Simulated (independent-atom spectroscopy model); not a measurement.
Peak areas are calculated for a homogeneous solid (computed cross sections, dipole angular factors, TPP-2M paths, tabulated binding energies of the elements, no chemical shifts). The TPP-2M gap parameter is set to 0, which shortens the paths if the solid is an insulator. Listed are full shells bound by more than 14 eV, with kinetic energy above 150 eV and area above 1 % of the strongest (a doublet is listed only if both partners pass the cuts on binding and kinetic energy, and then whole if its stronger partner passes 1 %); Auger lines and the 2s levels of N, O and F are left out, and shallow levels are bands in real solids. Conditions: photon energy 1253.6 eV, 90° between source and analyser; density 7.595 g/cm³.

Q: Which composition gives this spectrum?

```csv
binding energy (eV),relative intensity
18.0,3.0
24.1,8.2
30.3,3.8
52.0,4.4
182.4,100.0
191.2,67.6
200.0,22.3
202.0,11.4
270.0,23.2
339.7,50.0
388.7,19.9
480.5,17.4
685.4,44.6
```

In this model the signal per atom, relative to the largest, is 0.232 for the peak at 270.0, 1.00 for the peak at 182.4, 0.446 for the peak at 685.4.

A. Yb₂ClF
B. Yb₂Cl₂F₃
C. Yb₂Cl₂F
D. YbClF

A: D. Assignments: 18.0 Cl 3s, 24.1 Yb 5p3/2, 30.3 Yb 5p1/2, 52.0 Yb 5s, 182.4 Yb 4d5/2, 191.2 Yb 4d3/2, 200.0 Cl 2p3/2, 202.0 Cl 2p1/2, 270.0 Cl 2s, 339.7 Yb 4p3/2, 388.7 Yb 4p1/2, 480.5 Yb 4s, 685.4 F 1s. Intensity over signal per atom gives Cl 23.2/0.232 ≈ 100, Yb 100.0/1.00 ≈ 100, F 44.6/0.446 ≈ 100, in the ratio 1 : 1 : 1.
